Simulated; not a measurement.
Li₃As from LDA upwards

The starting cell is an entry of the Crystallography Open Database (1937):

```
Li As
1.0
     4.38700    0.00000    0.00000
    -2.19350    3.79925    0.00000
     0.00000    0.00000    7.81000
Li As
6 2
Cartesian
  0.0000 0.0000 1.9525
  0.0000 0.0000 5.8575
  0.0000 2.5328 4.6626
  2.1935 1.2664 0.7576
  0.0000 2.5328 7.0524
  2.1935 1.2664 3.1474
  0.0000 2.5328 1.9525
  2.1935 1.2664 5.8575
```

Atoms and cell were relaxed at zero pressure with plane-wave PAW DFT (one set of PAW datasets, made under PBE, for all functionals; 420 eV; 6×6×4 Γ-centred mesh, fermi-dirac occupations of width 0.020 eV; no spin polarisation, no spin-orbit coupling, no dispersion correction), keeping the symmetry (P6_3/mmc, No. 194).

Question: How do the functionals compare with each other and with the entry?

Answer: The relaxed conventional cells:

```tsv
functional	a (Å)	c (Å)	volume (Å³/atom)	formation energy (eV/atom)
LDA	4.257	7.597	14.91	-0.768
PBEsol	4.329	7.730	15.68	-0.714
PBE	4.365	7.792	16.07	-0.722
the entry	4.387	7.810	16.27	–
```

LDA gives the smallest volume and PBE the largest, 7.8 % more, the usual order, since LDA overbinds and PBE's gradient terms loosen the lattice. Against the entry's volume: LDA -8.4 %, PBEsol -3.6 %, PBE -1.2 %. No verdict is drawn from this: the entry is old or was flagged in a check, so the entry may be off as well as the functionals. The formation energies span 0.05 eV an atom, lowest under LDA.

Caveats: each relaxation keeps the start's symmetry, so a distorted cell may lie lower; computed cells are at 0 K with fixed nuclei, while the entry holds thermal expansion, often some tenths of a per cent in volume and more in soft crystals; an old entry, and the compound itself may be in doubt; formation energies are at zero smearing against the elements' usual phases under the same functional, gases as free molecules, uncorrected.

Cost: 4 timed runs behind this (inputs of 8 atoms) needed 10 to 30 s of wall time each, on 2 threads of Intel Xeon Platinum 8488C (Sapphire Rapids). Launch command: `dft run input.yaml --threads 2 --pin off --max-ram 5632MiB --backend cpu --events-out ev --progress --plain --runs-dir out`. The hosts were shared, and the program was a development build.
